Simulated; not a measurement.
Crystal: ZrO2.

```
CELL_PARAMETERS angstrom
5.42060 0.00000 0.00000
-1.93807 5.06841 0.00000
-1.70992 -2.48582 4.88659
ATOMIC_POSITIONS crystal
Zr 0.50000 0.00000 0.00000
Zr 0.68254 0.81711 0.49966
Zr 0.31746 0.18289 0.50034
O 0.32644 0.82661 0.23045
O 0.87397 0.03165 0.28554
O 0.46460 0.62533 0.71211
O 0.12603 0.96835 0.71446
O 0.53540 0.37467 0.28789
O 0.67356 0.17339 0.76955
```

The cell comes from a database or a generator and needn't be the stable form of this composition.

Base run:

```yaml
Program: an electronic-structure code
Functional: BLYP
Potentials_or_basis: built-in PAW
Cutoff: "420 eV (not typed: the program's choice for these potentials)"
k_mesh: 6 × 6 × 6
Occupations: fermi-dirac, width 0.05 eV
Spin: no spin polarisation
```

Its results: band gap on the k mesh 4.09 eV, indirect (least direct gap 4.47 eV); pressure 6.8 GPa; largest force 0.396 eV/Å.

Question: The run is repeated on the same cell with these changes: functional from BLYP to revPBE. What comes out?

Answer: Band gap on the k mesh 4.11 eV, indirect (least direct gap 4.48 eV); pressure 4.7 GPa; largest force 0.297 eV/Å.

Caveats: the PAW data sets come from PBE, with cores solved anew for the run's functional, which leaves a small shift of forces and pressure.

Wall times with 9 atoms in the input: revPBE band structure, 19 s; BLYP band structure, 20 s. They ran on 4 threads of Arm Neoverse V1. The times give a sense of scale, and aren't a controlled comparison. The hosts were shared, so the times are rough. The program was a development build.
